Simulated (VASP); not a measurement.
# AgI (F-43m) in VASP: notebook

The runs below take AgI through single point, relaxation of cell and atoms, with PBEsol+D3(BJ).

Program: VASP 6.6.1. These are calculated values, not measurements. Logs are shortened: lines on timing, memory, paths and dates and some standing lists are left out, and cuts for length are marked.

## 1. The cell of the first run

The structure is cubic, space group F-43m (No. 216). Conventional cell: a = 6.358 Å, b = 6.358 Å, c = 6.358 Å, α = 90.00°, β = 90.00°, γ = 90.00°. Ag (site symmetry -43m) has 4 I at 2.75 Å within 3.6 Å. I (site symmetry -43m) has 4 Ag at 2.75 Å within 3.6 Å.

## 2. Single point, PBEsol+D3(BJ)

The input, INCAR:

```
SYSTEM = AgI
PREC = Accurate
ENCUT = 520
EDIFF = 1E-7
ISMEAR = 0
SIGMA = 0.02
LREAL = .FALSE.
LASPH = .TRUE.
NELM = 80
ALGO = Normal
ISIF = 2
LWAVE = .FALSE.
LCHARG = .FALSE.
GGA = PS
IVDW = 12
NBANDS = 16
```

The input, KPOINTS:

```
regular mesh
0
G
  6 6 6
  0 0 0
```

The input, POSCAR:

```
AgI
1.0
    0.0000000000      3.1790295076      3.1790295076
    3.1790295076      0.0000000000      3.1790295076
    3.1790295076      3.1790295076      0.0000000000
Ag I
1 1
Direct
    0.0000000000      0.0000000000      0.0000000000
    0.7500000000      0.7500000000      0.7500000000
```

Potentials or basis: VASP PAW PBE potentials, release 64 (Ag, I).

The run is started by

```sh
$ cat potpaw_PBE.64/Ag/POTCAR potpaw_PBE.64/I/POTCAR > POTCAR
$ mpirun -np 1 vasp_std > vasp.out
```

OUTCAR:

```text
SYSTEM = AgI
   PREC = Accurate
   ENCUT = 520
   EDIFF = 1E-7
   ISMEAR = 0
   LREAL = .FALSE.
   LASPH = .TRUE.
   NELM = 80
   ISIF = 2
   GGA = PS
   IVDW = 12
 IVDW          = 12

 ion  position               nearest neighbor table
   1  0.000  0.000  0.000-   2 2.75   2 2.75   2 2.75   2 2.75
   2  0.750  0.750  0.750-   1 2.75   1 2.75   1 2.75   1 2.75

  LATTYP: Found a face centered cubic cell.
 ALAT       =     6.3580590152

  Lattice vectors:

 A1 = (   0.0000000000,   3.1790295076,   3.1790295076)
 A2 = (   3.1790295076,   0.0000000000,   3.1790295076)
 A3 = (   3.1790295076,   3.1790295076,   0.0000000000)

Analysis of symmetry for initial positions (statically):
=====================================================================
 Subroutine PRICEL returns:
 Original cell was already a primitive cell.

 Routine SETGRP: Setting up the symmetry group for a
 face centered cubic supercell.

 Subroutine GETGRP returns: Found 24 space group operations
 (whereof 24 operations were pure point group operations)
 out of a pool of 48 trial point group operations.

The static configuration has the point symmetry T_d .

Analysis of symmetry for dynamics (positions and initial velocities):
=====================================================================
 Subroutine PRICEL returns:
 Original cell was already a primitive cell.

 Routine SETGRP: Setting up the symmetry group for a
 face centered cubic supercell.

 Subroutine GETGRP returns: Found 24 space group operations
 (whereof 24 operations were pure point group operations)
 out of a pool of 48 trial point group operations.

The dynamic configuration has the point symmetry T_d .

 Subroutine INISYM returns: Found 24 space group operations
 (whereof 24 operations are pure point group operations),
 and found     1 'primitive' translations

----------------------------------------------------------------------------------------

                                     Primitive cell

  volume of cell :      64.2560

  direct lattice vectors                    reciprocal lattice vectors
     0.000000000  3.179029508  3.179029508    -0.157280704  0.157280704  0.157280704
     3.179029508  0.000000000  3.179029508     0.157280704 -0.157280704  0.157280704
     3.179029508  3.179029508  0.000000000     0.157280704  0.157280704 -0.157280704

  length of vectors
     4.495826645  4.495826645  4.495826645     0.272418171  0.272418171  0.272418171

  position of ions in fractional coordinates (direct lattice)
     0.000000000  0.000000000  0.000000000
     0.750000000  0.750000000  0.750000000

  ion indices of the primitive-cell ions
   primitive index   ion index
                 1           1
                 2           2

----------------------------------------------------------------------------------------

 KPOINTS: regular mesh

Automatic generation of k-mesh.
 Grid dimensions read from file:
 generate k-points for:    6    6    6

 Generating k-lattice:

  Cartesian coordinates                     Fractional coordinates (reciprocal lattice)
    -0.026213451  0.026213451  0.026213451     0.166666667  0.000000000  0.000000000
     0.026213451 -0.026213451  0.026213451     0.000000000  0.166666667  0.000000000
     0.026213451  0.026213451 -0.026213451     0.000000000  0.000000000  0.166666667

  Length of vectors
     0.045403028  0.045403028  0.045403028

  Shift w.r.t. Gamma in fractional coordinates (k-lattice)
     0.000000000  0.000000000  0.000000000

 Subroutine IBZKPT returns following result:
 ===========================================

 Found     16 irreducible k-points:

 Following reciprocal coordinates:
            Coordinates               Weight
  0.000000  0.000000  0.000000      1.000000
  0.166667  0.000000  0.000000      8.000000
  0.333333  0.000000  0.000000      8.000000
  0.500000  0.000000  0.000000      4.000000
  0.166667  0.166667  0.000000      6.000000
  0.333333  0.166667  0.000000     24.000000
[... 8 lines left out ...]
 -0.333333  0.333333  0.166667     24.000000
 -0.333333  0.500000  0.166667     12.000000
   k-points           NKPTS =     16   k-points in BZ     NKDIM =     16   number of bands    NBANDS=     16
   number of dos      NEDOS =    301   number of ions     NIONS =      2
   total plane-waves  NPLWV =  46656
   dimension x,y,z NGX =    36 NGY =   36 NGZ =   36
   dimension x,y,z NGXF=    72 NGYF=   72 NGZF=   72
   ions per type =               1   1
   NGX,Y,Z   is equivalent  to a cutoff of  13.31, 13.31, 13.31 a.u.
   NGXF,Y,Z  is equivalent  to a cutoff of  26.62, 26.62, 26.62 a.u.
 SYSTEM =  AgI
   PREC   = accura    normal or accurate (medium, high low for compatibility)
   ISTART =      0    job   : 0-new  1-cont  2-samecut
   ICHARG =      2    charge: 1-file 2-atom 10-const
   ISPIN  =      1    spin polarized calculation?
   LNONCOLLINEAR =      F non collinear calculations
   LSORBIT =      F    spin-orbit coupling
   LASPH  =      T    aspherical Exc in radial PAW
   ENCUT  =  520.0 eV  38.22 Ry    6.18 a.u.   8.36  8.36  8.36*2*pi/ulx,y,z
   NELM   =     80;   NELMIN=  2; NELMDL= -5     # of ELM steps
   EDIFF  = 0.1E-06   stopping-criterion for ELM
   LREAL  =      F    real-space projection
   EDIFFG = 0.1E-05   stopping-criterion for IOM
   NSW    =      0    number of steps for IOM
   IBRION =     -1    ionic relax: 0-MD 1-quasi-New 2-CG
   NFREE  =      0    steps in history (QN), initial steepest desc. (CG)
   ISIF   =      2    stress and relaxation
   ISYM   =      2    0-nonsym 1-usesym 2-fastsym
   POTIM  = 0.5000    time-step for ionic-motion
   TEBEG  =    0.0;   TEEND  =   0.0 temperature during run
   PSTRESS=    0.0 pullay stress
   NELECT =      18.0000    total number of electrons
   NUPDOWN=      -1.0000    fix difference up-down
   EMIN   =  10.00;   EMAX   =-10.00  energy-range for DOS
   EFERMI =   0.00;   METHOD = LEGACY
   ISMEAR =     0;   SIGMA  =   0.02  broadening in eV -4-tet -1-fermi 0-gaus
   EFERMI_NEDOS =   21; number of points for ismear=-14 and -15
   IALGO  =     38    algorithm
   IMIX   =      4    mixing-type and parameters
     AMIX     =   0.40;   BMIX     =  1.00
     AMIX_MAG =   1.60;   BMIX_MAG =  1.00
  volume/ion in A,a.u.               =      32.13       216.81
  Fermi-wavevector in a.u.,A,eV,Ry     =   1.071177  2.024230 15.611590  1.147419
  Thomas-Fermi vector in A             =   2.206909
   LORBIT       =      0    0 simple, 1 ext, 2 COOP (PROOUT), +10 PAW based schemes
   GGA     = PS    functional components
   LHFCALC =     F    Hartree Fock is set to
   AEXX    =    0.0000 exact exchange contribution
   IVDW    =    12    specifies the selected vdW correction
   LEPSILON=     F    determine dielectric tensor
   LRPA    =     F    only Hartree local field effects (RPA)
 non-spin polarized calculation
 Gauss-broadening in eV      SIGMA  =   0.02
  energy-cutoff  :      520.00
  volume of cell :       64.26
 maximum number of plane-waves:      1759
 NGX is ok and might be reduce to    36
   NGX = 17   NGY = 17   NGZ = 17

 number of electron      18.0000002 magnetization

 Free energy of the ion-electron system (eV)
  ---------------------------------------------------
  ext. energy  EPLUGINS =         0.00000000
  ---------------------------------------------------
  free energy    TOTEN  =        -5.43971448 eV

  energy without entropy =       -5.43971448  energy(sigma->0) =       -5.43971448

 E-fermi :   3.8933     XC(G=0):  -8.9368

 val. band max:        3.7459140785   @ k =   0.0000   0.0000   0.0000
 cond. band min:       4.9436674636   @ k =   0.0000   0.0000   0.0000
 fundamental gap:      1.1977533851
 Fermi energy:         3.8933117148

 k-point     1 :       0.0000    0.0000    0.0000
  band No.  band energies     occupation
      1      -9.4753      2.00000
      2      -0.8988      2.00000
      3      -0.8988      2.00000
      4      -0.8988      2.00000
      5       0.3601      2.00000
      6       0.3601      2.00000
[... 8 lines left out ...]
     15      13.8215      0.00000
     16      13.8215      0.00000

 k-point     2 :       0.1667    0.0000    0.0000
  band No.  band energies     occupation
      1      -9.3921      2.00000
      2      -0.9484      2.00000
      3      -0.8482      2.00000
      4      -0.8482      2.00000
      5       0.3535      2.00000
      6       0.3535      2.00000
[... 8 lines left out ...]
     15      12.9615      0.00000
     16      13.2613      0.00000

 k-point     3 :       0.3333    0.0000    0.0000
  band No.  band energies     occupation
      1      -9.2169      2.00000
      2      -0.9614      2.00000
      3      -0.7536      2.00000
      4      -0.7536      2.00000
      5       0.3679      2.00000
      6       0.3679      2.00000
[... 8 lines left out ...]
     15      13.3253      0.00000
     16      13.3253      0.00000

 k-point     4 :       0.5000    0.0000    0.0000
  band No.  band energies     occupation
      1      -9.1246      2.00000
      2      -0.8766      2.00000
      3      -0.7117      2.00000
      4      -0.7117      2.00000
      5       0.3945      2.00000
      6       0.3945      2.00000
[... 8 lines left out ...]
     15      14.6262      0.00000
     16      14.6262      0.00000
[... 172 lines left out ...]
 k-point    14 :       0.5000    0.3333    0.1667
  band No.  band energies     occupation
      1      -9.0995      2.00000
      2      -0.9957      2.00000
      3      -0.6566      2.00000
      4      -0.5313      2.00000
      5       0.3437      2.00000
      6       0.4021      2.00000
[... 8 lines left out ...]
     15      14.9227      0.00000
     16      15.4723      0.00000

 k-point    15 :      -0.3333    0.3333    0.1667
  band No.  band energies     occupation
      1      -9.0378      2.00000
      2      -0.8277      2.00000
      3      -0.6905      2.00000
      4      -0.4111      2.00000
      5       0.2822      2.00000
      6       0.4426      2.00000
[... 8 lines left out ...]
     15      14.6824      0.00000
     16      15.4711      0.00000

 k-point    16 :      -0.3333    0.5000    0.1667
  band No.  band energies     occupation
      1      -9.0082      2.00000
      2      -1.0188      2.00000
      3      -0.4911      2.00000
      4      -0.3470      2.00000
      5       0.3471      2.00000
      6       0.6340      2.00000
[... 8 lines left out ...]
     15      15.3431      0.00000
     16      15.5233      0.00000

------------------------ aborting loop because EDIFF is reached ----------------------------------------

 Edisp (eV)   -0.66825

 E8    (eV) :    -0.4466

  FORCE on cell =-STRESS in cart. coord.  units (eV):
  Direction    XX          YY          ZZ          XY          YZ          ZX
  --------------------------------------------------------------------------------------
  -------------------------------------------------------------------------------------
  Total      -0.02035    -0.02035    -0.02035    -0.00000    -0.00000     0.00000
  in kB      -0.50738    -0.50738    -0.50738    -0.00000    -0.00000     0.00000
  external pressure =       -0.51 kB  Pullay stress =        0.00 kB

 VOLUME and BASIS-vectors are now :
 -----------------------------------------------------------------------------
  energy-cutoff  :      520.00
  volume of cell :       64.26
      direct lattice vectors                 reciprocal lattice vectors
     0.000000000  3.179029508  3.179029508    -0.157280704  0.157280704  0.157280704
     3.179029508  0.000000000  3.179029508     0.157280704 -0.157280704  0.157280704
     3.179029508  3.179029508  0.000000000     0.157280704  0.157280704 -0.157280704

 POSITION                                       TOTAL-FORCE (eV/Angst)
 -----------------------------------------------------------------------------------
      0.00000      0.00000      0.00000         0.000000     -0.000000      0.000000
      4.76854      4.76854      4.76854        -0.000000      0.000000     -0.000000
 -----------------------------------------------------------------------------------
    total drift:                               -0.000000     -0.000000     -0.000000

  FREE ENERGIE OF THE ION-ELECTRON SYSTEM (eV)
  ---------------------------------------------------
  free  energy   TOTEN  =        -6.1079668327 eV

  energy  without entropy=       -6.1079668327  energy(sigma->0) =       -6.10796683
```

It used 15 s of CPU time on 1 thread of Intel Xeon 6975P-C, with other jobs on the host.

What came out:

* Free energy: -6.1080 eV
* Pressure: -0.1 GPa
* Band gap on the k mesh: 1.20 eV, direct
* Dispersion energy per atom: -0.334 eV

Caveat: the PAW data sets were made with another functional, which shifts forces and pressure a little; spin-orbit coupling is left out, which moves the levels of the heavy elements. PBEsol gaps usually lie below the measured ones, often by a third to a half.

[end of part 1 of 2]
